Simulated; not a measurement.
How the functional moves the response of AlN (F-43m) (r²SCAN, PBEsol and LDA)

```xyz
2
Lattice="0.0000 2.1849 2.1849 2.1849 0.0000 2.1849 2.1849 2.1849 0.0000" Properties=species:S:1:pos:R:3 pbc="T T T"
Al    0.0000    0.0000    0.0000
N     1.0924    1.0924    1.0924
```

This cell (10.43 Å³ an atom) was relaxed by PAW under r²SCAN, and each functional gets its own cell relaxed so. Quantity: Kohn-Sham band edges (generalised Kohn-Sham for r²SCAN; the gap between refined extrema, the direct gap on the fine mesh). The structure is a database entry and needn't be the stable phase.

Runs: (1) r²SCAN, all-electron LAPW, scalar-relativistic; k mesh 8×8×8, fixed occupations, basis error target 1 meV/atom. (2) PBEsol, all-electron LAPW, scalar-relativistic; k mesh 8×8×8, fixed occupations, basis error target 1 meV/atom. (3) LDA, all-electron LAPW, scalar-relativistic; k mesh 8×8×8, fixed occupations, basis error target 1 meV/atom.

Under r²SCAN: gap = 3.94 eV, least direct gap = 4.87 eV, electron conductivity mass = 0.372 mₑ, ε∞ without local fields (PAW) = 4.25.

Q: Which way does PBEsol move the volume, and by how much?

A: a = 4.377 Å, 10.48 Å³ an atom: 0.5 % larger.

Q: What does PBEsol give for these quantities?

A: 

```tsv
quantity	r²SCAN	PBEsol	change
gap	3.94 eV	3.19 eV	-19 %
least direct gap	4.87 eV	4.07 eV	-16 %
electron conductivity mass	0.372 mₑ	0.366 mₑ	-2 %
ε∞ without local fields (PAW)	4.25	4.84	+14 %
```

Q: Which way does LDA move the volume, and by how much?

A: a = 4.342 Å, 10.23 Å³ an atom: 1.9 % smaller.

Q: What does LDA give for these quantities?

A: 

```json
{"quantity": "gap", "r²SCAN": "3.94 eV", "LDA": "3.24 eV", "change": "-18 %"}
{"quantity": "least direct gap", "r²SCAN": "4.87 eV", "LDA": "4.39 eV", "change": "-10 %"}
{"quantity": "electron conductivity mass", "r²SCAN": "0.372 mₑ", "LDA": "0.367 mₑ", "change": "-1 %"}
{"quantity": "ε∞ without local fields (PAW)", "r²SCAN": "4.25", "LDA": "4.76", "change": "+12 %"}
```

Known limits: semilocal gaps are low, and light masses and ε∞ follow the gap; this zinc-blende form is metastable at ambient conditions.

Time and hardware: 9 timed runs behind this (inputs of 2 atoms) needed 5.7 to 77 s of wall time each (median 23 s), on one thread of various Arm Neoverse and Intel Xeon processors. Of these: PBEsol band structure (2 runs), 15 to 37 s each; r2SCAN band structure (2 runs), 23 to 31 s each; LDA band structure (2 runs), 28 to 77 s each. Launch command: `dft run input.yaml --threads 1 --pin off --max-ram 3072MiB --backend cpu --events-out ev --progress --plain --runs-dir out`. Each time covers all that its run computed. The hosts were shared with other jobs. The program was a development build.
